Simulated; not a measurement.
The system is CuPd (Skaergaardite).

```
Pd Cu
1.0
     2.98800    0.00000    0.00000
     0.00000    2.98800    0.00000
     0.00000    0.00000    2.98800
Pd Cu
1 1
Direct
  0.50000 0.50000 0.50000
  0.00000 0.00000 0.00000
```

Base run:

- Program: an electronic-structure code
- Functional: PBEsol
- Potentials or basis: all-electron LAPW, non-relativistic
- Cutoff: 296 eV (chosen from the basis error)
- Basis error allowed: 0.001 eV/atom
- k mesh: 9 × 9 × 9
- Occupations: fermi-dirac, width 0.05 eV
- Spin: no spin polarisation

Its results: pressure 2.4 GPa.

**Question.** The run is repeated on the same cell with these changes: potentials or basis from all-electron LAPW, non-relativistic to all-electron PAW datasets made for the crystal. What comes out?

**Answer.** Pressure -4.6 GPa.

Caveats: relativity is left out, which matters for the heavier elements (some runs).

The runs don't all hold the same shells in valence.

Of two timed runs behind this (PBEsol band structure; inputs of 2 atoms), the shorter needed 4.6 s of wall time and the longer 5.2 s, on one thread of AMD EPYC 9R45 (Zen 5). The hosts were shared, and the program was a development build.
